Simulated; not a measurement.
A run of the program is set up as follows.

Contents of input.yaml:

```yaml
crystal:
  lattice:
    - [3.115202, 0.0, 0.0]
    - [0.0, 3.115202, 0.0]
    - [0.0, 0.0, 3.115202]
  atoms:
    - { symbol: Rh, position: [0.0, 0.0, 0.0] }
    - { symbol: Ti, position: [0.5, 0.5, 0.5] }
hamiltonian:
  xc: lda
  pseudopotentials: { kind: paw }
kpoints:
  mp_grid: { grid: [9, 9, 9] }
  band_path:
    path:
      - [[0.0, 0.0, 0.0], [0.0, 0.5, 0.0], [0.5, 0.5, 0.0], [0.0, 0.0, 0.0], [0.5, 0.5, 0.5], [0.0, 0.5, 0.0]]
      - [[0.5, 0.5, 0.0], [0.5, 0.5, 0.5]]
    npoints: 14
scf:
  occupations: { method: fermi_dirac, width: 0.05 }
  n_extra_bands: 6
output:
  forces: true
  stress: true
  eigenvalues: true
  fatbands: true
```

Potentials or basis: built-in PAW.

Command:

```console
$ dft run input.yaml --threads 2 --pin off --max-ram 5632MiB --backend cpu --events-out ev --progress --plain --runs-dir out
```

Problem. Estimate the pressure.

Solution. -13.1 GPa.

Problem. What does it give for the band gap on the k mesh?

Solution. None (metal or under the smearing width).

Levels at the corners of the path, in eV from the Fermi level:
| point | band 12 | band 13 | band 14 | band 15 | band 16 | band 17 | band 18 | band 19 |
| --- | --- | --- | --- | --- | --- | --- | --- | --- |
| Γ | -2.34 | -2.34 | -2.34 | 0.74 | 0.74 | 2.40 | 2.40 | 2.40 |
| X | -2.62 | -2.62 | -1.69 | -1.14 | 0.25 | 0.25 | 0.47 | 1.45 |
| M | -3.62 | -0.85 | -0.10 | 0.71 | 0.71 | 1.13 | 2.27 | 2.66 |
| Γ | -2.34 | -2.34 | -2.34 | 0.74 | 0.74 | 2.40 | 2.40 | 2.40 |
| R | -1.82 | -1.82 | -1.82 | -0.79 | -0.79 | 2.34 | 2.34 | 7.88 |
| X | -2.62 | -2.62 | -1.69 | -1.14 | 0.25 | 0.25 | 0.47 | 1.45 |
| M | -3.62 | -0.85 | -0.10 | 0.71 | 0.71 | 1.13 | 2.27 | 2.66 |
| R | -1.82 | -1.82 | -1.82 | -0.79 | -0.79 | 2.34 | 2.34 | 7.88 |

Caveat: the PAW data sets come from PBE, with cores solved anew for the run's functional, which leaves a small shift of forces and pressure.

The LDA band structure behind this (2 atoms in its input) took 2.9 s of wall time on 2 threads of Arm Neoverse N1, with a peak memory of 0.29 GiB. The host was shared, so the time is rough. The program was a development build.
